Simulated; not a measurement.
## AlCu: a faulty run and its cure

Someone meant to compute AlCu with PBE, plane waves and PAW and wrote this input.

```yaml
crystal:
  lattice:
    - [6.0326693261, -2.0525, 0.0]
    - [6.0326693261, 2.0525, 0.0]
    - [-3.9605040429, 0.0, 5.6660371475]
  atoms:
    - { symbol: Al, position: [0.5, 0.5, 0.5] }
    - { symbol: Al, position: [0.155, 0.155, 0.853] }
    - { symbol: Al, position: [0.845, 0.845, 0.147] }
    - { symbol: Al, position: [0.382, 0.382, 0.777] }
    - { symbol: Al, position: [0.618, 0.618, 0.223] }
    - { symbol: Cu, position: [0.0, 0.0, 0.0] }
    - { symbol: Cu, position: [0.256, 0.256, 0.272] }
    - { symbol: Cu, position: [0.744, 0.744, 0.728], spin: 2.0 }
    - { symbol: Cu, position: [0.109, 0.109, 0.446] }
    - { symbol: Cu, position: [0.891, 0.891, 0.554] }
basis:
  ecutwfc: 420
kpoints:
  mp_grid: { grid: [10, 10, 10] }
hamiltonian:
  xc: pbe
scf:
  occupations: { method: gaussian, width: 0.1 }
output:
  forces: true
  stress: true
  eigenvalues: true
  populations: true
magnetization:
  spin_polarized: false
```

Command:

```bash
dft run input.yaml --threads 2 --pin off --max-ram 5120MiB --backend cpu --events-out ev --progress --plain --runs-dir out
```

From the log:

```text
Error: inconsistent input (magnetization.spin_polarized): false but per-atom `spin:`, `per_species`, `initial_magnetization`, `magnetic_field`, or `spin_locking` is set
```

**Question.** Name the fault and the cure.

**Answer.** The fault is starting moments without spin polarisation. Moments need two spin channels. The cure is the moments removed, as this run is meant to be without spin (a magnetic crystal would need spin polarisation switched on instead).

The change to the input:

```diff
 crystal:
   atoms:
-    - { symbol: Cu, position: [0.744, 0.744, 0.728], spin: 2.0 }
+    - { symbol: Cu, position: [0.744, 0.744, 0.728] }
-magnetization:
-  spin_polarized: false
```

The mended run converges, with a largest force of 0.591 eV/Å, a pressure of 0.67 GPa.

The mended run took 44 s on 2 threads of Intel(R) Xeon(R) 6975P-C (Granite Rapids), on a shared host, peak memory 1.7 GiB.